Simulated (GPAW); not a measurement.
# NiS (P6_3/mmc) in GPAW: single point with LDA

Aim: the single point of NiS with LDA.

Program: GPAW 26.7.0. These are calculated values, not measurements. Logs are shortened: lines on timing, memory, paths and dates and some standing lists are left out, and cuts for length are marked. The log counts tension as positive stress, the text compression.

## 1. The structure

Symmetry: P6_3/mmc, No. 194, hexagonal system. Conventional cell: a = 3.425 Å, b = 3.425 Å, c = 5.340 Å, α = 90.00°, β = 90.00°, γ = 120.00°. Around Ni (site symmetry -3m) lie 6 S at 2.39 Å and 2 Ni at 2.67 Å. S (site symmetry -6m2) is surrounded by 6 Ni at 2.39 Å.

## 2. Single point, LDA, collinear spin, ferromagnetic start

run.py

```python
from ase.dft.bandgap import bandgap
from ase.io import read, write
from ase.units import GPa
from gpaw import GPAW, PW

atoms = read('NiS.xyz')
atoms.set_initial_magnetic_moments([1.0, 1.0, 0.0, 0.0])

calc = GPAW(mode=PW(600),
            xc='LDA',
            kpts={'size': (6, 6, 4), 'gamma': True},
            occupations={'name': 'methfessel-paxton', 'order': 0, 'width': 0.05},
            nbands=39,
            convergence={'density': 1e-05, 'energy': 1e-05},
            maxiter=150,
            txt='gpaw.txt')
atoms.calc = calc
energy = atoms.get_potential_energy()
forces = atoms.get_forces()
stress = atoms.get_stress()
calc.write('gs.gpw')
write('result.traj', atoms)
print(f'Energy: {energy:.6f} eV')
print('Forces (eV/A):')
print(forces.round(4))
print('Stress (GPa):', (stress / GPa).round(3))
print('Moments:', calc.get_magnetic_moments().round(3))
print('Fermi level:', round(calc.get_fermi_level(), 4), 'eV')
print(f'Gap: {bandgap(calc)[0]:.4f} eV, direct: {bandgap(calc, direct=True)[0]:.4f} eV')
```

NiS.xyz

```xyz
4
Lattice="3.4250012130 0.0000000000 0.0000000000 -1.7125006065 2.9661380585 0.0000000000 0.0000000000 0.0000000000 5.3399998700" Properties=species:S:1:pos:R:3 pbc="T T T"
Ni     0.0000000000      0.0000000000      0.0000000000
Ni     0.0000000000      0.0000000000      2.6699999350
S     -0.0000000002      1.9774253724      1.3349999675
S      1.7125006067      0.9887126861      4.0049999025
```

Potentials or basis: the program's PAW data sets (release 1.2.1) made for this functional, pw.

Run with:

```sh
$ OMP_NUM_THREADS=1 python run.py
```

gpaw.txt:

```text
__  _  _
 | _ |_)|_||  |
 |__||  | ||/\| - 26.7.0

Input parameters:
  mode=PW(ecut=600.0),
  convergence={'density': 1e-05, 'energy': 1e-05},
  kpts=MonkhorstPack(size=(6, 6, 4), gamma=True),
  maxiter=150,
  nbands=39,
  occupations=Occupations(name='methfessel-paxton', order=0, width=0.05),
  xc=XC(name='LDA')

Diagonalizing LCAO Hamiltonian
Converting LCAO to pw mode

            S

       NiS

       Ni

Atoms  # Å, Bohr magnetons
|   | symbol |         x |        y |        z |    initial magnetic moments |
|---|--------|-----------|----------|----------|-----------------------------|
| 0 |     Ni |  0.000000 | 0.000000 | 0.000000 | ( 0.0000,  0.0000,  1.0000) |
| 1 |     Ni |  0.000000 | 0.000000 | 2.670000 | ( 0.0000,  0.0000,  1.0000) |
| 2 |      S | -0.000000 | 1.977425 | 1.335000 | ( 0.0000,  0.0000,  0.0000) |
| 3 |      S |  1.712501 | 0.988713 | 4.005000 | ( 0.0000,  0.0000,  0.0000) |

Unit cell  # Å
| periodic |         x |        y |        z |  lengths |     angles |
|----------|-----------|----------|----------|----------|------------|
|      yes |  3.425001 | 0.000000 | 0.000000 | 3.425001 |  90.000000 |
|      yes | -1.712501 | 2.966138 | 0.000000 | 3.425001 |  90.000000 |
|      yes |  0.000000 | 0.000000 | 5.340000 | 5.340000 | 120.000000 |

Number of symmetries: 12
Symmetry operations  # r_c * U_cc + t_c -> r_c
|    | kind |            matrix            |
|----|------|------------------------------|
|  0 |  σ   |  1, 1, 0,  0,-1, 0,  0, 0, 1 |
|  1 |  S6  |  1, 1, 0, -1, 0, 0,  0, 0,-1 |
|  2 |  E   |  1, 0, 0,  0, 1, 0,  0, 0, 1 |
|  3 |  C2  |  1, 0, 0, -1,-1, 0,  0, 0,-1 |
|  4 |  C2  |  0, 1, 0,  1, 0, 0,  0, 0,-1 |
|  5 |  C3  |  0, 1, 0, -1,-1, 0,  0, 0, 1 |
|  6 |  S6  |  0,-1, 0,  1, 1, 0,  0, 0,-1 |
|  7 |  σ   |  0,-1, 0, -1, 0, 0,  0, 0, 1 |
|  8 |  σ   | -1, 0, 0,  1, 1, 0,  0, 0, 1 |
|  9 |  i   | -1, 0, 0,  0,-1, 0,  0, 0,-1 |
| 10 |  C3  | -1,-1, 0,  1, 0, 0,  0, 0, 1 |
| 11 |  C2  | -1,-1, 0,  0, 1, 0,  0, 0,-1 |

BZ-sampling:
  Number of BZ points: 144
  Number of IBZ points: 24

  Monkhorst-Pack size: [6, 6, 4]
  Monkhorst-Pack shift: [0.08333333333333333, 0.08333333333333333, 0.125]

K-points  # in reciprocal-cell coordinates
|     |                                coordinates |     weight |
|-----|--------------------------------------------|------------|
|   0 | (  0.00000000,   0.00000000,   0.00000000) | 0.00694444 |
|   1 | (  0.00000000,   0.00000000,   0.25000000) | 0.01388889 |
|   2 | (  0.00000000,   0.00000000,   0.50000000) | 0.00694444 |
|   3 | (  0.16666667,   0.00000000,  -0.25000000) | 0.04166667 |
|   4 | (  0.16666667,   0.00000000,   0.00000000) | 0.04166667 |
|   5 | (  0.16666667,   0.00000000,   0.25000000) | 0.04166667 |
|   6 | (  0.16666667,   0.00000000,   0.50000000) | 0.04166667 |
|   7 | (  0.33333333,  -0.16666667,   0.00000000) | 0.04166667 |
|   8 | (  0.33333333,  -0.16666667,   0.25000000) | 0.08333333 |
|   9 | (  0.33333333,  -0.16666667,   0.50000000) | 0.04166667 |
| ... |                                            |            |
|  23 | (  0.50000000,   0.50000000,   0.50000000) | 0.02083333 |

Plane wave coefficients: 1834
Cutoff: 600.0 eV

Spin-components: 2 (collinear spins)
Bands:           39
Projectors:      22
Spin-degeneracy: 1
Datatype:        complex128

Parallelization:
  kpt:    1
  domain: 1
  band:   1

Density:
  Valence electrons: 44.0
  Components: 2
  Grid points: [20 20 32]
  Charge: 0.0  # |e|

Potential:
  Grid points: [20 20 32]

species:
  Ni:
    name:    Nickel
    Z:       28.0
    valence: 16
    core:    12
    charge:  0.0  # [|e|]
    compensation charges:
      type: gauss
      rc: 0.36  # [Å]
      lmax: 2
    cutoffs:
      filter: 2.14  # [Å]
      core: 1.98  # [Å]
    projectors
    | kind |    occ | energy [eV] | rcut [Å] |
    |------|--------|-------------|----------|
    |   4s |  2.000 |      -5.858 |    1.164 |
    |   3p |  6.000 |     -71.266 |    1.207 |
    |   4p |  0.000 |      -1.338 |    1.207 |
    |   3d |  8.000 |      -9.141 |    1.138 |
    |    s |        |      21.353 |    1.164 |
    |    d |        |      18.071 |    1.138 |

    Using partial waves for Ni as LCAO basis

  S:
    name:    Sulfur
    Z:       16.0
    valence: 6
    core:    10
    charge:  0.0  # [|e|]
    compensation charges:
      type: gauss
      rc: 0.24  # [Å]
      lmax: 2
    cutoffs:
      filter: 1.77  # [Å]
      core: 1.66  # [Å]
    projectors
    | kind |    occ | energy [eV] | rcut [Å] |
    |------|--------|-------------|----------|
    |   3s |  2.000 |     -17.278 |    0.974 |
    |   3p |  4.000 |      -7.106 |    0.979 |
    |    s |        |       9.933 |    0.974 |
    |    p |        |      20.105 |    0.979 |
    |    d |        |       0.000 |    0.900 |

    Using partial waves for S as LCAO basis

Reference energy: -104250.359627  # eV

eigensolver:
  PPCG
  Converge bands: occupied
  niter=2

density mixing:
  MSR1-Mixer
  Pratt-step length: 0.05
  Maximum mixing coefficient: 0.75
  Old densities: 10
  SVD Regularization: 0.005
  Good broyden scale: 1.0
  Trust region scale: 1.0
  Backstep threshold: 4.0
  History deletion threshold: 6.0
  Fourier metric: weight=20.0, sigma=0.015

occupation numbers:
  Methfessel-Paxton:
    width: 0.0500  # eV
    order: 0

poisson solver:
  ecut: 4800.0  # eV

xc functional:
  name: None

convergence criteria:
- Maximum integral of absolute [dens]ity change: 1e-05 electrons / valence electron
- Maximum [total energy] change in last 3 cyles: 1e-05 eV / valence electron
- Maximum integral of absolute [eigenst]ate change: 4e-08 eV^2 / valence electron
maximum number of iterations: 150

SCF iterations
|iter     | |      energy | eigst |  dens |  magmom |
|---------|-|-------------|-------|-------|---------|
|iter:   1| |  -28.282294 | +0.60 |       |  +2.0009|
|iter:   2| |  -27.785997 | -0.90 | -0.98 |  +1.9273|
|iter:   3| |  -27.401354 | -2.21 | -1.10 |  +1.5987|
|iter:   4| |  -27.453619 | -2.98 | -1.34 |  +1.1293|
|iter:   5| |  -27.538350 | -3.13 | -1.61 |  +0.6224|
|iter:   6| |  -27.512900 | -3.61 | -1.77 |  +0.5275|
|iter:   7| |  -27.528219 | -3.93 | -2.06 |  +0.2375|
|iter:   8| |  -27.528461 | -4.06 | -2.16 |  -0.0194|
|iter:   9| |  -27.527504 | -4.56 | -2.43 |  +0.0450|
|iter:  10| |  -27.527595 | -6.05 | -3.13 |  +0.0135|
|iter:  11| |  -27.527598c| -7.02 | -3.55 |  +0.0077|
|iter:  12| |  -27.527603c| -7.35 | -3.84 |  +0.0020|
|iter:  13| |  -27.527603c| -7.82c| -4.30 |  +0.0008|
|iter:  14| |  -27.527603c| -7.77c| -4.72 |  -0.0001|
|iter:  15| |  -27.527603c| -8.54c| -5.26c|  -0.0000|

Converged in 15 steps
Energy contributions relative to reference atoms: (reference = -104250.359627)

Energy contributions:
  Kinetic:          19.454432
  Coulomb:         -14.415523
  Zero:              0.277970
  External:          0.000000
  Xc:              -32.842624
  Entropy:          -0.003716
  Spinorbit:         0.000000
  ----------------------------
  Free energy:     -27.529461
  Extrapolated:    -27.527603

dipole moment: (-6.933058, -12.008408, -10.809491)  # |e|*Ang

Total magnetic moment: (0.000000, 0.000000, -0.000021)

Local magnetic moments
|        x |        y |         z |
|----------|----------|-----------|
| 0.000000 | 0.000000 |  0.000017 |  # Ni   0
| 0.000000 | 0.000000 | -0.000027 |  # Ni   1
| 0.000000 | 0.000000 | -0.000000 |  # S    2
| 0.000000 | 0.000000 | -0.000000 |  # S    3

Fermi level: 8.298
Eigenvalues  # (at kpt = [0.000, 0.000, 0.000])
| band index |      eig [eV] | occ [0-1] |      eig [eV] | occ [0-1] |
|------------|---------------|-----------|---------------|-----------|
|          0 |       -55.117 |     1.000 |       -55.117 |     1.000 |
|        ... |               |           |               |           |
|         14 |         5.994 |     1.000 |         5.994 |     1.000 |
|         15 |         5.994 |     1.000 |         5.994 |     1.000 |
|         16 |         6.778 |     1.000 |         6.778 |     1.000 |
|         17 |         6.778 |     1.000 |         6.778 |     1.000 |
|         18 |         6.852 |     1.000 |         6.852 |     1.000 |
|         19 |         6.853 |     1.000 |         6.853 |     1.000 |
[... 8 lines left out ...]
|         28 |        18.495 |     0.000 |        18.495 |     0.000 |
|         29 |        18.825 |     0.000 |        18.825 |     0.000 |
|        ... |               |           |               |           |
|         38 |        22.717 |     0.000 |        22.717 |     0.000 |

No gap
No difference between direct/indirect transitions

Forces  # eV/Ang
|        x |        y |        z |
|----------|----------|----------|
| -0.00000 | -0.00000 |  0.00000 |  # Ni   0
|  0.00000 |  0.00000 |  0.00000 |  # Ni   1
|  0.00000 | -0.00000 |  0.00002 |  # S    2
| -0.00000 |  0.00000 | -0.00002 |  # S    3

Stress tensor  # eV/Ang^3
|        x |        y |        z |
|----------|----------|----------|
| 0.062197 | 0.000000 | 0.000000 |
| 0.000000 | 0.062197 | 0.000000 |
| 0.000000 | 0.000000 | 0.096827 |

# Writing to gs.gpw (mode='')
```

Wall time 86 s (1 thread of Arm Neoverse V1, shared host); peak memory 0.22 GiB.

Results:

```yaml
Free_energy: -27.5295 eV
Pressure: -11.8 GPa
Band_gap_on_the_k_mesh: none (metal or under the smearing width)
Net_moment: 0.00 μB per cell
```

Caveat: the stock nickel data set gives pressures a few GPa off other programs; the run has no moments, though such compounds are often magnetic; a magnetic state may lie lower.
